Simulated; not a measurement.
A plane-wave DFT run (scalar-relativistic PAW potentials unless the input names others): input and command.

```yaml
crystal:
  lattice:
    - [4.2301995882, 0.0, 0.0]
    - [-2.1150997941, 3.6634603065, 0.0]
    - [0.0, 0.0, 6.6340743145]
  atoms:
    - { symbol: Mg, position: [0.0, 0.0, 0.0] }
    - { symbol: Mg, position: [0.3333333333, 0.6666666667, 0.6410924767] }
    - { symbol: Mg, position: [0.6666666667, 0.3333333333, 0.3589075233] }
    - { symbol: As, position: [0.3333333333, 0.6666666667, 0.2281382448] }
    - { symbol: As, position: [0.6666666667, 0.3333333333, 0.7718617552] }
basis:
  ecutwfc: 420
kpoints:
  mp_grid: { grid: [9, 9, 4] }
hamiltonian:
  xc: pbe
  dispersion: d3bj
scf:
  occupations: { method: gaussian, width: 0.02 }
  max_iter: 3
output:
  forces: true
  eigenvalues: true
  stress: true
```

```bash
dft run input.yaml --threads 1 --pin off --max-ram 2560MiB --backend cpu --events-out ev --progress --plain --runs-dir out
```

Abridged log:
```
Pseudopotentials: kind: paw
Pseudopotential: Mg, paw, valence charge 10, recommended cutoff 420 eV (normal)
Pseudopotential: As, paw, valence charge 15, recommended cutoff 420 eV (normal)
Functional definition: PBE
Crystal: 5 atoms, lattice volume = 102.809 Å³
Basis set: ecut = 420 eV, 1973 PW (Γ), exchange–correlation on 60×60×90 points (8 copies of the dense FFT grid, shifted against one another)
Bands: 36, of which v1, the nominal top of the filled ones, is band 30 counted from 1 (29 counted from 0)
Symmetry: 12 space group operations
Space group: P-3m1 (ITA 164), of the structure as read, at distance tolerance 4.7e-5 Å
k-points: 43 of 324
Initial density: superposition of atomic densities (neutral atoms: chi_scale 0, normalization atom), corrected by the library's trained network
Initial wavefunctions: pseudopotential atomic-orbital guess
Functional: x = pbe(κ = 0.804, μ = 0.21951497), c = pbe(β = 0.06672455)
SCF iter   1: F=—  HF=-15488.499209 eV  |F-HF|=—  |Δ(HF+E_count)|=         —  Δρ=1.75e-3  dr2=5.41e-3  ethr=1.77e-3  ⟨swp⟩=5.5  Hψ=15018  notcnv=0
SCF iter   2: F=—  HF=-15488.498225 eV  |F-HF|=—  |Δ(HF+E_count)|=   9.84e-4  Δρ=9.75e-4  dr2=1.49e-3  ethr=9.02e-6  ⟨swp⟩=3.3  Hψ=7765  notcnv=0
SCF iter   3: F=—  HF=-15488.498164 eV  |F-HF|=—  |Δ(HF+E_count)|=   6.08e-5  Δρ=2.11e-4  dr2=5.73e-5  ethr=2.49e-6  ⟨swp⟩=3.3  Hψ=7406  notcnv=0
```

Problem. What is wrong with this input?

Solution. The fault is too few SCF iterations (scf.max_iter: not typed → 3, the first being the value of the sound run). Setting it back cures it. The log, from which this was withheld above, says: «Error: did not converge after 3 iterations: dr2 = 5.73e-5 (threshold 1.00e-7), under the density mixer `msr1`, which `scf.mixing.algorithm: auto` chose by the deck's other keys (type `scf.mixing.algorithm: msr1` to keep it); raise `scf.max_iter`, which need not help a stalled SCF, or adjust the mixing (`scf.mixing`) or, under a smearing, its width (`scf.occupations.width` …» The run stopped without converging. A reference run on usual settings, whose relaxation ended at this geometry, converged, and the end of its own relaxation has pressure 0.00 GPa, largest force 0.001 eV/Å, gap on the mesh 0.94 eV.

It took 7.6 s on 1 thread of Arm Neoverse V1 (shared host), peak memory 0.37 GiB.